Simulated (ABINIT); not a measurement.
B2W: single point with LDA

The system is B2W.

```
W B
1.0
     3.02000    0.00000    0.00000
    -1.51000    2.61540    0.00000
     0.00000    0.00000    3.05000
W B
1 2
Direct
  0.00000 0.00000 0.00000
  0.66667 0.33333 0.50000
  0.33333 0.66667 0.50000
```

```json
{"Program": "ABINIT 10.8.3 (patched build)", "Task": "single point", "Functional": "LDA", "Potentials or basis": "PseudoDojo NC SR LDA v0.4.1 standard", "Cutoff": "1034 eV", "k mesh": "8 × 8 × 7", "Occupations": "fermi-dirac, width 0.05 eV", "Spin": "no spin polarisation"}
```

```
Pressure                                              : 21.8 GPa
Band gap on the k mesh                                : none (metal or under the smearing width)
Valence electrons inside the program's atomic spheres : W 10.33; B 3.06
```

Stress tensor (GPa, compression positive):
```
16.27  0.00  0.00
 0.00 16.27  0.00
 0.00  0.00 32.89
```

Levels at points of the mesh, in eV from the Fermi level:
| k point | band 8 | band 9 | band 10 | band 11 | band 12 | band 13 |
| --- | --- | --- | --- | --- | --- | --- |
| (0.00, 0.00, 0.00) | -6.29 | -3.83 | 0.24 | 0.24 | 3.19 | 3.19 |
| (0.50, 0.00, 0.00) | -6.50 | -5.62 | -0.76 | 1.28 | 1.38 | 2.15 |

It took 30 s on 1 thread of Arm Neoverse V1, with other jobs on the host, peak memory 0.07 GiB.

Caveat: so large a pressure means that the cell lies far from this level's equilibrium, or that cutoff or potentials fall short. Spin-orbit coupling is left out, which matters for the levels of W.
